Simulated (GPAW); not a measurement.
# Ti2CN (R-3m) in GPAW: reference runs

How does Ti2CN come out in PBEsol? The cell is run as given.

All numbers are computed with GPAW 26.7.0; they aren't measurements. Logs are shortened: lines on timing, memory, paths and dates and some standing lists are left out, and cuts for length are marked. The log counts tension as positive stress, the text compression.

## (1) The crystal as given

It takes space group R-3m (No. 166, trigonal). The conventional cell has a = 3.027 Å, b = 3.027 Å, c = 14.867 Å, α = 90.00°, β = 90.00°, γ = 120.00°. Ti (site symmetry 3m) is surrounded by 3 C at 2.14 Å and 3 N at 2.15 Å. Around N (site symmetry -3m) lie 6 Ti at 2.15 Å. C (site symmetry -3m) has 6 Ti at 2.14 Å as nearest neighbours.

The cell comes from a database or a generator and needn't be the stable form of this composition.

## (2) Single point, PBEsol

run.py reads:

```python
from ase import Atoms
from ase.dft.bandgap import bandgap
from ase.io import write
from ase.units import Bohr, GPa
from gpaw import GPAW, PW, setup_paths
from gpaw.elf import elf_from_dft_calculation

setup_paths.insert(0, '.')

atoms = Atoms(['Ti', 'Ti', 'N', 'C'],
              cell=[[1.5136240179, 0.8738912342, 4.9555283065],
                    [-1.5136240179, 0.8738912342, 4.9555283065],
                    [0.0, -1.7477824684, 4.9555283065]],
              scaled_positions=[[0.25076658, 0.25076658, 0.25076658],
                                [0.74923342, 0.74923342, 0.74923342],
                                [0.5, 0.5, 0.5],
                                [0.0, 0.0, 0.0]],
              pbc=True)

calc = GPAW(mode=PW(800),
            xc='PBEsol',
            kpts={'size': (10, 10, 10), 'gamma': True},
            occupations={'name': 'fermi-dirac', 'width': 0.05},
            nbands=32,
            convergence={'density': 1e-05, 'energy': 1e-05},
            maxiter=150,
            txt='gpaw.txt')
atoms.calc = calc
energy = atoms.get_potential_energy()
forces = atoms.get_forces()
stress = atoms.get_stress()
calc.write('gs.gpw')
write('result.traj', atoms)
print(f'Energy: {energy:.6f} eV')
print('Forces (eV/A):')
print(forces.round(4))
print('Stress (GPa):', (stress / GPa).round(3))
print('Fermi level:', round(calc.get_fermi_level(), 4), 'eV')
print(f'Gap: {bandgap(calc)[0]:.4f} eV, direct: {bandgap(calc, direct=True)[0]:.4f} eV')

# fields on the real-space grid
write('density.cube', atoms, data=calc.get_pseudo_density() * Bohr**3)
write('potential.cube', atoms, data=calc.get_electrostatic_potential())
write('elf.cube', atoms, data=elf_from_dft_calculation(calc).data)
```

Potentials or basis: PAW data sets generated in the run's folder for this functional, pw.

Launch:

```console
$ gpaw-setup -f PBEsol C N Ti
$ OMP_NUM_THREADS=1 python run.py
```

gpaw.txt:

```text
__  _  _
 | _ |_)|_||  |
 |__||  | ||/\| - 26.7.0

Input parameters:
  mode=PW(ecut=800.0),
  convergence={'density': 1e-05, 'energy': 1e-05},
  kpts=MonkhorstPack(size=(10, 10, 10), gamma=True),
  maxiter=150,
  nbands=32,
  occupations=Occupations(name='fermi-dirac', width=0.05),
  xc=XC(name='PBEsol')

Diagonalizing LCAO Hamiltonian
Converting LCAO to pw mode

       Ti

       N

       Ti

       C

Atoms  # Å, Bohr magnetons
|   | symbol |         x |         y |         z |    initial magnetic moments |
|---|--------|-----------|-----------|-----------|-----------------------------|
| 0 |     Ti |  0.000000 |  0.000000 |  3.728043 | ( 0.0000,  0.0000,  0.0000) |
| 1 |     Ti | -0.000000 | -0.000000 | 11.138542 | ( 0.0000,  0.0000,  0.0000) |
| 2 |      N |  0.000000 |  0.000000 |  7.433292 | ( 0.0000,  0.0000,  0.0000) |
| 3 |      C |  0.000000 |  0.000000 |  0.000000 | ( 0.0000,  0.0000,  0.0000) |

Unit cell  # Å
| periodic |         x |         y |        z |  lengths |    angles |
|----------|-----------|-----------|----------|----------|-----------|
|      yes |  1.513624 |  0.873891 | 4.955528 | 5.254713 | 33.482589 |
|      yes | -1.513624 |  0.873891 | 4.955528 | 5.254713 | 33.482589 |
|      yes |  0.000000 | -1.747782 | 4.955528 | 5.254713 | 33.482589 |

Number of symmetries: 12
Symmetry operations  # r_c * U_cc + t_c -> r_c
|    | kind |            matrix            |
|----|------|------------------------------|
|  0 |  E   |  1, 0, 0,  0, 1, 0,  0, 0, 1 |
|  1 |  σ   |  1, 0, 0,  0, 0, 1,  0, 1, 0 |
|  2 |  σ   |  0, 1, 0,  1, 0, 0,  0, 0, 1 |
|  3 |  C3  |  0, 1, 0,  0, 0, 1,  1, 0, 0 |
|  4 |  C3  |  0, 0, 1,  1, 0, 0,  0, 1, 0 |
|  5 |  σ   |  0, 0, 1,  0, 1, 0,  1, 0, 0 |
|  6 |  C2  |  0, 0,-1,  0,-1, 0, -1, 0, 0 |
|  7 |  S6  |  0, 0,-1, -1, 0, 0,  0,-1, 0 |
|  8 |  S6  |  0,-1, 0,  0, 0,-1, -1, 0, 0 |
|  9 |  C2  |  0,-1, 0, -1, 0, 0,  0, 0,-1 |
| 10 |  C2  | -1, 0, 0,  0, 0,-1,  0,-1, 0 |
| 11 |  i   | -1, 0, 0,  0,-1, 0,  0, 0,-1 |

BZ-sampling:
  Number of BZ points: 1000
  Number of IBZ points: 116

  Monkhorst-Pack size: [10, 10, 10]
  Monkhorst-Pack shift: [0.05, 0.05, 0.05]

K-points  # in reciprocal-cell coordinates
|     |                                coordinates |     weight |
|-----|--------------------------------------------|------------|
|   0 | (  0.00000000,   0.00000000,   0.00000000) | 0.00100000 |
|   1 | (  0.10000000,   0.00000000,  -0.10000000) | 0.00600000 |
|   2 | (  0.10000000,   0.00000000,   0.00000000) | 0.00600000 |
|   3 | (  0.10000000,   0.10000000,  -0.10000000) | 0.00600000 |
|   4 | (  0.10000000,   0.10000000,   0.00000000) | 0.00600000 |
|   5 | (  0.10000000,   0.10000000,   0.10000000) | 0.00200000 |
|   6 | (  0.20000000,  -0.10000000,  -0.10000000) | 0.00600000 |
|   7 | (  0.20000000,   0.00000000,  -0.20000000) | 0.00600000 |
|   8 | (  0.20000000,   0.00000000,  -0.10000000) | 0.01200000 |
|   9 | (  0.20000000,   0.00000000,   0.00000000) | 0.00600000 |
| ... |                                            |            |
| 115 | (  0.50000000,   0.50000000,   0.50000000) | 0.00100000 |

Plane wave coefficients: 2041
Cutoff: 800.0 eV

Spin-components: 1 (collinear spins)
Bands:           32
Projectors:      22
Spin-degeneracy: 2
Datatype:        complex128

Parallelization:
  kpt:    1
  domain: 1
  band:   1

Density:
  Valence electrons: 33.0
  Components: 1
  Grid points: [35 35 35]
  Charge: 0.0  # |e|

Potential:
  Grid points: [35 35 35]

species:
  Ti:
    name:    Titanium
    Z:       22.0
    valence: 12
    core:    10
    charge:  0.0  # [|e|]
    compensation charges:
      type: gauss
      rc: 0.38  # [Å]
      lmax: 2
    cutoffs:
      filter: 2.23  # [Å]
      core: 1.02  # [Å]
    projectors
    | kind |    occ | energy [eV] | rcut [Å] |
    |------|--------|-------------|----------|
    |   3s |  2.000 |     -62.441 |    1.270 |
    |   4s |  2.000 |      -4.477 |    1.270 |
    |   3p |  6.000 |     -38.776 |    1.058 |
    |   4p |  0.000 |      -1.449 |    1.058 |
    |   3d |  2.000 |      -4.275 |    1.058 |
    |    d |        |      22.937 |    1.058 |

    Using partial waves for Ti as LCAO basis

  N:
    name:    Nitrogen
    Z:       7.0
    valence: 5
    core:    2
    charge:  0.0  # [|e|]
    compensation charges:
      type: gauss
      rc: 0.18  # [Å]
      lmax: 2
    cutoffs:
      filter: 1.11  # [Å]
      core: 0.96  # [Å]
    projectors
    | kind |    occ | energy [eV] | rcut [Å] |
    |------|--------|-------------|----------|
    |   2s |  2.000 |     -18.455 |    0.603 |
    |   2p |  3.000 |      -7.035 |    0.529 |
    |    s |        |       8.756 |    0.603 |
    |    p |        |      20.177 |    0.529 |
    |    d |        |       0.000 |    0.577 |

    Using partial waves for N as LCAO basis

  C:
    name:    Carbon
    Z:       6.0
    valence: 4
    core:    2
    charge:  0.0  # [|e|]
    compensation charges:
      type: gauss
      rc: 0.20  # [Å]
      lmax: 2
    cutoffs:
      filter: 1.14  # [Å]
      core: 1.14  # [Å]
    projectors
    | kind |    occ | energy [eV] | rcut [Å] |
    |------|--------|-------------|----------|
    |   2s |  2.000 |     -13.648 |    0.635 |
    |   2p |  2.000 |      -5.232 |    0.635 |
    |    s |        |      13.563 |    0.635 |
    |    p |        |      21.979 |    0.635 |
    |    d |        |       0.000 |    0.635 |

    Using partial waves for C as LCAO basis

Reference energy: -48894.427350  # eV

eigensolver:
  PPCG
  Converge bands: occupied
  niter=2

density mixing:
  MSR1-Mixer
  Pratt-step length: 0.05
  Maximum mixing coefficient: 0.75
  Old densities: 10
  SVD Regularization: 0.005
  Good broyden scale: 1.0
  Trust region scale: 1.0
  Backstep threshold: 4.0
  History deletion threshold: 6.0
  Fourier metric: weight=20.0, sigma=0.015

occupation numbers:
  Fermi-Dirac:
    width: 0.0500  # eV

poisson solver:
  ecut: 6400.0  # eV

xc functional:
  name: PBEsol with 2 nearest neighbor stencil

convergence criteria:
- Maximum integral of absolute [dens]ity change: 1e-05 electrons / valence electron
- Maximum [total energy] change in last 3 cyles: 1e-05 eV / valence electron
- Maximum integral of absolute [eigenst]ate change: 4e-08 eV^2 / valence electron
maximum number of iterations: 150

SCF iterations
|iter     | |      energy | eigst |  dens |
|---------|-|-------------|-------|-------|
|iter:   1| |  -43.158508 | +0.11 |       |
|iter:   2| |  -41.495025 | -2.07 | -0.83 |
|iter:   3| |  -38.487969 | -0.99 | -0.90 |
|iter:   4| |  -38.420177 | -2.44 | -1.57 |
|iter:   5| |  -38.436345 | -3.19 | -1.82 |
|iter:   6| |  -38.431696 | -3.76 | -2.34 |
|iter:   7| |  -38.431057 | -4.64 | -2.81 |
|iter:   8| |  -38.431068 | -5.90 | -3.34 |
|iter:   9| |  -38.431077c| -6.50 | -3.69 |
|iter:  10| |  -38.431077c| -8.17c| -4.57 |
|iter:  11| |  -38.431076c| -8.08c| -5.22c|

Converged in 11 steps
Energy contributions relative to reference atoms: (reference = -48894.427350)

Energy contributions:
  Kinetic:          31.044562
  Coulomb:         -34.196725
  Zero:              0.267164
  External:          0.000000
  Xc:              -35.539887
  Entropy:          -0.012381
  Spinorbit:         0.000000
  ----------------------------
  Free energy:     -38.437267
  Extrapolated:    -38.431076

dipole moment: (0.000000, -0.000000, -29.541929)  # |e|*Ang

Fermi level: 11.254
Eigenvalues  # (at kpt = [0.000, 0.000, 0.000])
| band index |      eig [eV] | occ [0-2] |
|------------|---------------|-----------|
|          0 |       -45.864 |     2.000 |
|        ... |               |           |
|         11 |         6.827 |     2.000 |
|         12 |         6.827 |     2.000 |
|         13 |        10.839 |     2.000 |
|         14 |        11.030 |     1.978 |
|         15 |        11.030 |     1.978 |
|         16 |        11.108 |     1.896 |
[... 8 lines left out ...]
|         25 |        18.308 |     0.000 |
|         26 |        18.308 |     0.000 |
|        ... |               |           |
|         31 |        26.393 |     0.000 |

No gap
No difference between direct/indirect transitions

Forces  # eV/Ang
|        x |       y |        z |
|----------|---------|----------|
|  0.00000 | 0.00000 | -0.09748 |  # Ti   0
|  0.00000 | 0.00000 |  0.09748 |  # Ti   1
|  0.00000 | 0.00000 |  0.00000 |  # N    2
| -0.00000 | 0.00000 |  0.00000 |  # C    3

Stress tensor  # eV/Ang^3
|        x |         y |         z |
|----------|-----------|-----------|
| 0.037618 |  0.000000 |  0.000000 |
| 0.000000 |  0.037618 | -0.000000 |
| 0.000000 | -0.000000 |  0.037236 |

# Writing to gs.gpw (mode='')
```

Run time: 6.3 min. Hardware: 1 thread of Arm Neoverse V2, shared host; peak memory 0.41 GiB.

Results:

```
Free energy            : -38.4373 eV
Pressure               : -6.0 GPa
Largest force          : 0.097 eV/Å
Band gap on the k mesh : none (metal or under the smearing width)
```

Forces in eV/Å, atoms in the order of the input:
```
Ti   0.000  0.000 -0.097
Ti   0.000  0.000  0.097
N    0.000  0.000  0.000
C    0.000  0.000  0.000
```

Caveat: the program warned that so skewed a cell can give wrong results.
